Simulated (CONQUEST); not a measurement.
Re under changes of volume

One of the cells (15.716 Å³/atom); the others are scaled copies at fixed shape and fractional positions:

```
Re
1.0
     2.81157    0.00000    0.00000
     0.00000    2.81157    0.00000
     0.00000    0.00000    3.97616
Re
2
Direct
  0.00000 0.00000 0.00000
  0.50000 0.50000 0.50000
```

This isn't the form of Re at room conditions, which is hcp.

```yaml
Program: CONQUEST 1.3
Functional: PBE
Potentials_or_basis: PseudoDojo NC PBE, DZP, grid of 32 × 32 × 40 points
k_mesh: 9 × 9 × 7
Occupations: fermi-dirac, width 0.05 eV
Spin: no spin polarisation
```

```tsv
volume (Å³/atom)	energy over the lowest point (meV/atom)	pressure (GPa)
14.483	37.86	18.4
14.791	?	?
15.099	0.00	1.7
15.716	20.95	-12.1
16.024	49.73	-17.6
16.332	88.71	-22.8
```

What does the run at 14.791 Å³/atom give?

Energy over the lowest point 10.89 meV/atom; pressure 9.7 GPa.

Worked out: A Birch-Murnaghan fit of order 3 (a polynomial in V^(-2/3)) to the other rows has its minimum at 15.17 Å³/atom with B0 = V·E''(V) = 366 GPa and B' = 4.7. It gives 10.70 meV/atom at 14.791 Å³/atom, against the run's 10.89, and -dE/dV = 9.7 GPa, against 9.7.

Energies are extrapolated to zero smearing.

Caveats: the basis of atomic orbitals isn't converged, which shifts pressures, moduli and gaps; the run breaks the cell's symmetry a little.

Time and hardware: 6 timed runs behind this (PBE equation of state) needed 56 to 69 s of wall time each (median 58 s), on one thread of Intel Xeon Platinum 8488C (Sapphire Rapids). Launch command: `Conquest`. The hosts were shared with other jobs.
